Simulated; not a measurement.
# BW (Cmcm): a series of runs

Runs on BW. Level: PBEsol. Tasks: band structure.

All numbers are computed with an electronic-structure code; they aren't measurements. Logs are shortened: lines on timing, memory, paths and dates and some standing lists are left out, and cuts for length are marked.

## 1. The crystal as given

It takes space group Cmcm (No. 63, orthorhombic). Conventional cell: a = 3.162 Å, b = 8.482 Å, c = 3.095 Å, α = 90.00°, β = 90.00°, γ = 90.00°. Around W (site symmetry m2m) lie 7 B at 2.32 to 2.50 Å. B (site symmetry m2m) has 2 B at 1.86 Å as nearest neighbours.

The cell comes from a database or a generator and needn't be the stable form of this composition.

## 2. Band structure, PBEsol

Contents of input.yaml:

```yaml
crystal:
  lattice:
    - [1.58090606, -4.24111568, 0.0]
    - [1.58090606, 4.24111568, 0.0]
    - [0.0, 0.0, 3.0951265]
  atoms:
    - { symbol: W, position: [0.14461477, 0.85538523, 0.25] }
    - { symbol: W, position: [0.85538523, 0.14461477, 0.75] }
    - { symbol: B, position: [0.43897816, 0.56102184, 0.25] }
    - { symbol: B, position: [0.56102184, 0.43897816, 0.75] }
kpoints:
  mp_grid: { grid: [7, 7, 7] }
  band_path:
    path:
      - [0.0, 0.0, 0.0]
      - [0.2847369673, 0.2847369673, 0.0]
      - [0.0, 0.5, 0.0]
      - [0.0, 0.5, 0.5]
      - [0.2847369673, 0.2847369673, 0.5]
      - [0.0, 0.0, 0.5]
      - [0.0, 0.0, 0.0]
      - [-0.5, 0.5, 0.0]
    npoints: 8
scf:
  occupations: { method: fermi_dirac, width: 0.05 }
hamiltonian:
  xc: pbesol
  pseudopotentials: { kind: all_electron, lapw: { basis_error: 0.002 } }
output:
  forces: true
  stress: true
  eigenvalues: true
```

Potentials or basis: all-electron LAPW, scalar-relativistic.

Command:

```bash
dft run input.yaml --threads 2 --pin off --max-ram 8192MiB --backend cpu --events-out ev --progress --plain --runs-dir out
```

The log of the run:

```text
Warning: RAYON_NUM_THREADS=2 ignored (pool sized by the plan → 2); use --threads N
LAPW: plane waves up to 8.115 Å⁻¹, error target 2.0e-3 eV per atom; small_component_spin mean_spin; B in spheres of 0.923 Å, 5 of its electrons in bands, Dirac shells []; W in spheres of 1.400 Å, 38 of its electrons in bands, Dirac shells [] (how accurate: hamiltonian.pseudopotentials.lapw.basis_error, Limitations)
Engine: dft, x86_64-unknown-linux-gnu
Pseudopotentials: kind: all_electron
Pseudopotential: W, LAPW, valence charge 38, lapw/all_electron/scalar/gaussian/W, Koelling and Harmon's equation, gaussian nucleus
Pseudopotential: B, LAPW, valence charge 5, lapw/all_electron/scalar/gaussian/B, Koelling and Harmon's equation, gaussian nucleus
Functional definition: PBEsol
  exchange = pbesol_x
  correlation = pbesol_c
Crystal: 4 atoms, lattice volume = 41.504 Å³
Basis set: ecut = 250.9211826668155 eV, 361 PW (Γ), FFT grids on a1+a2, a2, a3, exchange–correlation at level 2
Bands: 52, of which v1, the nominal top of the filled ones, is band 43 counted from 1 (42 counted from 0)
Symmetry: 8 space group operations
Space group: Cmcm (ITA 63), of the structure as read, at distance tolerance 3.5e-5 Å
k-points: 64 of 343
Non-local potential: W, projectors of the file, none
Non-local potential: B, projectors of the file, none
Initial density: superposition of atomic densities (chi_scale 0.1, normalization cell, long waves kept (reshape's long-wave potential 0.00 eV rms))
Initial wavefunctions: plane waves of lowest kinetic energy (no species holds an atomic orbital)
Functional: x = pbesol(κ = 0.804, μ = 0.12345679012345678), c = pbesol(β = 0.046)
iter 1 solved again at ethr=4.40e-3 eV; its pass at ethr=1.00e-1 eV (dr2=3.78e0 eV) is discarded
SCF iter   1: F=—  HF=-879497.195913 eV  |F-HF|=—  |Δ(HF+E_count)|=         —  Δρ=6.96e-2  dr2=3.78e0  ethr=4.40e-3  ⟨swp⟩=2.0  Hψ=21313  notcnv=0
preconditioner: auto → Kerker (q_TF=auto, 3.081 Å⁻¹)  [metal: Δε(μ)=0.015 eV  Ē_g=27.062 eV  σ=0.050 eV  W_gap=0.07  n_scr=26 (ndim 8)  ℏωp=43.9 eV  f_vac=0.000  D(μ)=1.53/eV (n_scr^D=12)]
SCF iter   2: F=—  HF=-879495.671929 eV  |F-HF|=—  |Δ(HF+E_count)|=    1.52e0  Δρ=2.17e-2  dr2=4.04e-1  ethr=4.40e-3  ⟨swp⟩=3.0  Hψ=9767  notcnv=0
SCF iter   3: F=—  HF=-879495.580818 eV  |F-HF|=—  |Δ(HF+E_count)|=         —  Δρ=1.61e-2  dr2=2.29e-1  ethr=4.70e-4  ⟨swp⟩=2.0  Hψ=10044  notcnv=0
the basis was enlarged: its passes take 577.1 KiB over the memory plan, 2 of 2 planned eigensolver slots
SCF iter   4: F=—  HF=-879495.537501 eV  |F-HF|=—  |Δ(HF+E_count)|=   4.33e-2  Δρ=7.85e-3  dr2=5.55e-2  ethr=2.66e-4  ⟨swp⟩=2.0  Hψ=10129  notcnv=0
iter 5 solved again at ethr=1.42e-6 eV; its pass at ethr=6.45e-5 eV (dr2=1.22e-3 eV) is discarded
SCF iter   5: F=—  HF=-879495.525640 eV  |F-HF|=—  |Δ(HF+E_count)|=   1.19e-2  Δρ=1.69e-3  dr2=1.22e-3  ethr=1.42e-6  ⟨swp⟩=2.0  Hψ=17025  notcnv=0
SCF iter   6: F=—  HF=-879495.525565 eV  |F-HF|=—  |Δ(HF+E_count)|=   7.52e-5  Δρ=5.62e-4  dr2=1.60e-4  ethr=1.42e-6  ⟨swp⟩=2.0  Hψ=9635  notcnv=0
SCF iter   7: F=—  HF=-879495.525545 eV  |F-HF|=—  |Δ(HF+E_count)|=   2.00e-5  Δρ=1.16e-4  dr2=6.27e-6  ethr=1.86e-7  ⟨swp⟩=2.0  Hψ=9633  notcnv=0
SCF iter   8: F=—  HF=-879495.525544 eV  |F-HF|=—  |Δ(HF+E_count)|=   7.89e-7  Δρ=3.62e-5  dr2=9.58e-7  ethr=7.29e-9  ⟨swp⟩=2.0  Hψ=9633  notcnv=0
SCF iter   9: F=—  HF=-879495.525543 eV  |F-HF|=—  |Δ(HF+E_count)|=   5.01e-7  Δρ=1.58e-5  dr2=1.47e-7  ethr=1.11e-9  ⟨swp⟩=2.0  Hψ=9633  notcnv=0
SCF iter  10: F=-879495.525543 eV  HF=-879495.525543 eV  |F-HF|=5.82e-9  |Δ(HF+E_count)|=   2.56e-8  Δρ=3.67e-6  dr2=8.82e-9  ethr=1.71e-10  ⟨swp⟩=3.0  Hψ=9816  notcnv=0
SCF 1 converged in 10 iterations: F = -879495.525543 eV  dr2 = 8.82e-9
NSCF: frozen V_eff on 57 k-points
SCF converged after 10 iterations
Free energy (F): -879495.525543 eV
Harris-Foulkes:  -879495.525543 eV  (|F-HF|=5.82e-9)
Internal energy: -879495.513506 eV  (E = F + TS)
E sigma→0 (E₀):  -879495.519525 eV
Entropy (-TS):   -0.012037 eV (-3.009 meV/atom)
Fermi energy:    26.705917 eV
--- Per-component energies (eV) ---
  E_band       = -4730.720459
  E_kinetic    = 984729.045866
  E_xc         = -17626.170354
  E_electrostatic = -1846598.389019  (all electrons and nuclei)
  E_smearing   = -0.012037  (= −TS)
  E_closure    = 0.000000  (closes the sum)
  E_atoms      = -879455.134745  (free atoms, spherical and without spin; not in F)
  Σ components = -879495.525543   (vs F -879495.525543, Δ=0.00e0)
  Basis errors (estimates in eV, not in F): energy 6.3e-4 per atom: plane waves 5.7e-4 (3.0e-4 summed), levels above the bands 1.5e-63, relativity 5.2e-8, radial functions 5.7e-5, core shells 1.3e-6; eigenvalues (radial functions only) 4.1e-6; not estimated: angular momenta, meshes, grids; target (lapw.basis_error) 2.0e-3; muffin-tin radii B 0.923 Å, W 1.400 Å
--- Forces (eV/Å), atoms counted from 1 ---
  atom   1  W      0.00000000    -0.12680735     0.00000000
  atom   2  W      0.00000000     0.12680735     0.00000000
  atom   3  B      0.00000000     0.01484139     0.00000000
  atom   4  B      0.00000000    -0.01484139     0.00000000
  max |Σ_I F_I| component: 0.00e0 eV/Å
--- Stress (GPa, compression-positive) ---
       -3.314930       0.000000       0.000000
        0.000000      -3.876404       0.000000
        0.000000       0.000000      -4.453441
  P = ⅓ Tr σ = -3.8816 GPa (-38.816 kbar)
--- Band table (eV; the first three rows and the last of 64) ---
  k-point 0: bands = ["-206.6644", "-206.6644", "-206.6504", "-206.6504", "-206.6357", "-206.6357", "-206.6352", "-206.6352", "-206.6312", "-206.6312", "-146.5545", "-146.5492", "-47.8269", "-47.7213", "-12.5285", "-12.1439", "-12.1371", "-11.9165", "-11.7344", "-11.7209", "-2.0268", "-2.0256", "-2.0240", "-2.0223", "-2.0197", "-2.0188", "-2.0186", "-2.0135", "-2.0084", "-2.0007", "-1.9997", "-1.9970", "-1.9933", "-1.9789", "12.5355", "17.7245", "21.1881", "21.6705", "22.0263", "22.1763", "23.8876", "25.4167", "25.9982", "26.7095", "27.8814", "27.8847", "28.9592", "30.7583", "30.8193", "34.0049", "34.1476", "34.2006"]
  k-point 1: bands = ["-206.6644", "-206.6644", "-206.6504", "-206.6504", "-206.6357", "-206.6357", "-206.6352", "-206.6352", "-206.6312", "-206.6312", "-146.5542", "-146.5495", "-47.8194", "-47.7242", "-12.4871", "-12.1804", "-12.1266", "-11.9215", "-11.8130", "-11.7516", "-2.0279", "-2.0265", "-2.0257", "-2.0232", "-2.0208", "-2.0184", "-2.0161", "-2.0122", "-2.0071", "-1.9999", "-1.9983", "-1.9967", "-1.9955", "-1.9794", "12.8823", "18.0464", "20.4292", "21.7995", "21.9387", "22.4516", "23.5071", "24.5167", "25.9951", "27.0973", "27.7999", "28.0173", "28.8602", "31.2160", "32.3623", "33.2926", "33.7717", "34.6242"]
  k-point 2: bands = ["-206.6644", "-206.6644", "-206.6504", "-206.6504", "-206.6357", "-206.6357", "-206.6352", "-206.6352", "-206.6312", "-206.6312", "-146.5535", "-146.5502", "-47.7995", "-47.7336", "-12.3779", "-12.2656", "-12.0813", "-11.9907", "-11.9390", "-11.8432", "-2.0312", "-2.0291", "-2.0261", "-2.0252", "-2.0239", "-2.0187", "-2.0104", "-2.0082", "-2.0047", "-2.0002", "-1.9996", "-1.9967", "-1.9933", "-1.9810", "13.8417", "18.4711", "19.2479", "21.4295", "22.3898", "22.6497", "22.8085", "22.9935", "26.6336", "27.9921", "28.1750", "28.4636", "29.1428", "31.2275", "32.2803", "33.1598", "34.3523", "35.1480"]
  k-point 63: bands = ["-206.6644", "-206.6644", "-206.6504", "-206.6504", "-206.6357", "-206.6357", "-206.6352", "-206.6352", "-206.6312", "-206.6312", "-146.5524", "-146.5513", "-47.7677", "-47.7568", "-12.5551", "-12.5224", "-12.0401", "-11.9595", "-11.8013", "-11.7676", "-2.0278", "-2.0270", "-2.0250", "-2.0249", "-2.0247", "-2.0214", "-2.0111", "-2.0075", "-2.0039", "-1.9998", "-1.9987", "-1.9977", "-1.9942", "-1.9870", "15.5490", "16.7401", "20.0890", "21.3630", "22.5815", "22.8794", "22.9020", "23.7827", "25.1807", "26.4200", "26.5370", "27.4214", "28.7263", "29.3327", "34.9642", "35.1743", "35.6492", "36.6277"]
```

bands.tsv:

```text
[... 71 lines left out ...]
```

Run time: 13 s. Hardware: 2 threads of Intel Xeon 6975P-C (Granite Rapids), shared host; peak memory 0.56 GiB.

What came out:

```
Free energy             : -879495.5255 eV
Pressure                : -3.9 GPa
Largest force           : 0.127 eV/Å
Band gap along the path : none (metal or under the smearing width)
```

Forces on the atoms (eV/Å):
```
W    0.000 -0.127  0.000
W    0.000  0.127  0.000
B    0.000  0.015  0.000
B    0.000 -0.015  0.000
```

Stress tensor (GPa, compression positive):
```
-3.31  0.00  0.00
 0.00 -3.88  0.00
 0.00  0.00 -4.45
```

Levels at the corners of the path, in eV from the Fermi level:
```tsv
point	band 41	band 42	band 43	band 44	band 45	band 46
Γ	-2.82	-1.29	-0.71	0.00	1.18	1.18
X	-2.50	-2.46	-1.53	-0.67	1.40	2.35
S	-3.10	-2.43	-0.65	-0.05	1.39	1.48
R	-3.15	-3.15	2.24	2.24	2.79	2.79
A	-2.97	-2.97	1.58	1.58	2.68	2.68
Z	-3.77	-3.77	2.18	2.18	2.43	2.43
Γ	-2.82	-1.29	-0.71	0.00	1.18	1.18
Y	-3.62	-0.65	-0.20	0.83	0.93	2.07
```

Caveat: the k mesh is thin for a metal, which can move the energy by tens of meV per atom; spin-orbit coupling is left out, which moves the levels of the heavy elements.

## 3. Band structure, PBEsol, spin-orbit coupling, no magnetisation

input.yaml, as its differences from that of step 2:

```diff
@@ -28,2 +28,5 @@
   pseudopotentials: { kind: all_electron, lapw: { basis_error: 0.002 } }
+magnetization:
+  noncollinear: true
+  spin_orbit: true
 output:
```

Potentials or basis: all-electron LAPW, relativistic spinors.

Command:

```bash
dft run input.yaml --threads 2 --pin off --max-ram 8192MiB --backend cpu --events-out ev --progress --plain --runs-dir out
```

It took 2.2 min on 2 threads of Intel Xeon 6975P-C (Granite Rapids), shared host; peak memory 1.3 GiB.

The run converged. Its results:

| Item | Value |
| --- | --- |
| Free energy | -880769.0062 eV |
| Pressure | -4.2 GPa |
| Largest force | 0.051 eV/Å |
| Band gap along the path | none (metal or under the smearing width) |

Forces in eV/Å, atoms in the order of the input:
```
W    0.000 -0.051  0.000
W    0.000  0.051  0.000
B    0.000  0.016  0.000
B    0.000 -0.016  0.000
```

Stress tensor (GPa, compression positive):
```
-3.35  0.00  0.00
 0.00 -4.14  0.00
 0.00  0.00 -5.05
```

Levels at the corners of the path, in eV from the Fermi level:
| point | band 82 | band 83 | band 84 | band 85 | band 86 | band 87 | band 88 | band 89 | band 90 | band 91 |
| --- | --- | --- | --- | --- | --- | --- | --- | --- | --- | --- |
| Γ | -2.89 | -1.40 | -1.40 | -0.73 | -0.73 | 0.04 | 0.04 | 1.15 | 1.15 | 1.25 |
| X | -2.62 | -2.50 | -2.50 | -1.53 | -1.53 | -0.63 | -0.63 | 1.41 | 1.41 | 2.30 |
| S | -3.15 | -2.52 | -2.52 | -0.66 | -0.66 | -0.03 | -0.03 | 1.36 | 1.36 | 1.52 |
| R | -3.20 | -3.20 | -3.20 | 2.20 | 2.20 | 2.20 | 2.20 | 2.79 | 2.79 | 2.79 |
| A | -3.12 | -2.96 | -2.96 | 1.52 | 1.52 | 1.58 | 1.58 | 2.62 | 2.62 | 2.70 |
| Z | -3.83 | -3.83 | -3.83 | 2.08 | 2.08 | 2.08 | 2.08 | 2.43 | 2.43 | 2.43 |
| Γ | -2.89 | -1.40 | -1.40 | -0.73 | -0.73 | 0.04 | 0.04 | 1.15 | 1.15 | 1.25 |
| Y | -3.67 | -0.69 | -0.69 | -0.34 | -0.34 | 0.66 | 0.66 | 1.20 | 1.20 | 1.92 |

Caveat: the k mesh is thin for a metal, which can move the energy by tens of meV per atom.
